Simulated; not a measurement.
# KMgH$_{3}$: excitons and shallow donors from band masses and screening

Computed with an electronic-structure code, DFT PBE, scalar-relativistic, plane waves, PAW.

Cutoff 420 eV; k points 8×8×8 on the computed 5-atom cell (Γ-centred); Gaussian smearing, width 0.02 eV; no spin polarisation.

Relaxed cell: Pm-3m, a = 4.025 Å, b = 4.025 Å, c = 4.025 Å, α = 90.00°, β = 90.00°, γ = 90.00°, 5 atoms in the primitive cell. Whether it is the stable form of this composition wasn't checked.

The calculation gives a Kohn–Sham gap of 2.45 eV, an electron mass of 0.355 mₑ and a hole mass of 0.632 mₑ (harmonic means over x, y, z and over the bands degenerate at each edge), and ε∞ = 3.63 (independent particles, mean of the diagonal).

Question: Estimate the binding energy and radius of a Wannier–Mott exciton and of a shallow donor, and say whether the hydrogenic model can hold.

Answer: The reduced mass is μ = mₙmₕ/(mₙ + mₕ) = 0.227 mₑ, with mₙ and mₕ the band masses. With E_b = 13.606 eV × μ/ε² and a = 0.529 Å × ε/μ (μ in mₑ) the exciton has E_b = 234 meV and a = 8.5 Å. For a donor μ is the electron mass: 365 meV and 5.4 Å. The radius isn't large against the shortest lattice vector (4.03 Å), so the continuum picture is doubtful and the numbers are only a scale. In a polar crystal the ions screen too, so a state bound more weakly than an optical phonon feels the larger static constant, which lowers the energy and widens the orbit. The other way, the small Kohn–Sham gap and the missing local fields make ε∞ too large and the masses tend to be too light, which underbinds. The edges lie at different points of the zone, so the exciton is indirect.

Cost: 4 of the runs behind this (inputs of 5 atoms) needed 5.6 to 73 s of wall time each, on one thread (processor not recorded). Of these: PBE single point, 73 s. Launch command: `dft run input.yaml --threads 1 --pin off --max-ram 2560MiB --backend cpu --events-out ev --progress --plain --runs-dir out`. The program was a development build.
